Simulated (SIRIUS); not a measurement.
## Nb in SIRIUS: the effect of target pressure

Crystal: Nb.

```
CELL_PARAMETERS angstrom
-1.66395 1.66395 1.66395
1.66395 -1.66395 1.66395
1.66395 1.66395 -1.66395
ATOMIC_POSITIONS crystal
Nb 0.00000 0.00000 0.00000
```

Alike in all runs:

```yaml
Program: SIRIUS 7.10.0
Task: relaxation of cell and atoms
Functional: PBE
Potentials_or_basis: PseudoDojo 0.4.1 PBE standard (scalar relativistic)
Cutoff: 1127 eV
Density_cutoff: 4507 eV
k_mesh: 6 × 6 × 6
Occupations: fermi-dirac, width 0.05 eV
Spin: no spin polarisation
```

Each run relaxes the cell or the atoms first.

| target pressure | relaxed volume (Å³/atom) |
| --- | --- |
| 0 GPa | 17.83 |
| 5 GPa | 17.33 |
| 10 GPa | 16.89 |
| 20 GPa | 16.11 |
| 30 GPa | ? |

Problem. What does the run with target pressure 30 GPa give?

Solution. Relaxed volume 15.51 Å³/atom.

Worked out: In Murnaghan's law V^(-B') rises as a straight line in P. The other rows fit best with B' = 2.8, V0 = 17.83 Å³/atom and B0 = 171 GPa, which gives 15.45 Å³/atom at 30 GPa, against the run's 15.51.

Caveats: all runs use coarse meshes; the volume moved by over 15 % (some runs).

Run times: 5 timed runs behind this (PBE cell relaxation) took 18 to 23 s of wall time each (median 23 s), on one thread of Arm Neoverse V1. The hosts were shared, so the times are rough.
